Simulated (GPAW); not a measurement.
Write an ASE script for GPAW 26.7.0 that does the following.

```yaml
Task: single point
Functional: PBE
Potentials_or_basis: JTH PAW 2.0, PBE
Cutoff: 600 eV
Basis: pw
k_mesh: 9 × 9 × 9
Occupations: fermi-dirac, width 0.05 eV
Spin: collinear spin, ferromagnetic start
Starting_moments: "[1.0, 1.0] μB"
Maxiter: 150
Data_set: Ni jth, Ti jth
```

The structure of TiNi lies in TiNi.xyz:

```xyz
2
Lattice="2.9880661300 0.0000000000 0.0000000000 0.0000000000 2.9880661300 0.0000000000 0.0000000000 0.0000000000 2.9880661300" Properties=species:S:1:pos:R:3 pbc="T T T"
Ni     0.0000000000      0.0000000000      0.0000000000
Ti     1.4940330650      1.4940330650      1.4940330650
```

The cell comes from a database or a generator and needn't be the stable form of this composition.

The input as run:

run.py

```python
from ase.dft.bandgap import bandgap
from ase.io import read, write
from ase.units import GPa
from gpaw import GPAW, PW, setup_paths

setup_paths.insert(0, '.')

atoms = read('TiNi.xyz')
atoms.set_initial_magnetic_moments([1.0, 1.0])

calc = GPAW(mode=PW(600),
            xc='PBE',
            kpts={'size': (9, 9, 9), 'gamma': True},
            occupations={'name': 'fermi-dirac', 'width': 0.05},
            setups={'Ni': 'jth', 'Ti': 'jth'},
            nbands=-13,
            convergence={'density': 1e-05, 'energy': 1e-05},
            maxiter=150,
            txt='gpaw.txt')
atoms.calc = calc
energy = atoms.get_potential_energy()
forces = atoms.get_forces()
stress = atoms.get_stress()
calc.write('gs.gpw')
write('result.traj', atoms)
print(f'Energy: {energy:.6f} eV')
print('Forces (eV/A):')
print(forces.round(4))
print('Stress (GPa):', (stress / GPa).round(3))
print('Moments:', calc.get_magnetic_moments().round(3))
print('Fermi level:', round(calc.get_fermi_level(), 4), 'eV')
print(f'Gap: {bandgap(calc)[0]:.4f} eV, direct: {bandgap(calc, direct=True)[0]:.4f} eV')
```

Potentials or basis: JTH PAW 2.0, PBE, pw.

Command:

```sh
$ OMP_NUM_THREADS=1 python run.py
```

Results of the run:

```json
{"Pressure": "3.1 GPa", "Band gap on the k mesh": "none (metal or under the smearing width)", "Net moment": "0.00 μB per cell"}
```

Caveat: the program truncates these outside data sets.

It took 63 s on 1 thread of Arm Neoverse V1, on a shared host, peak memory 0.17 GiB.
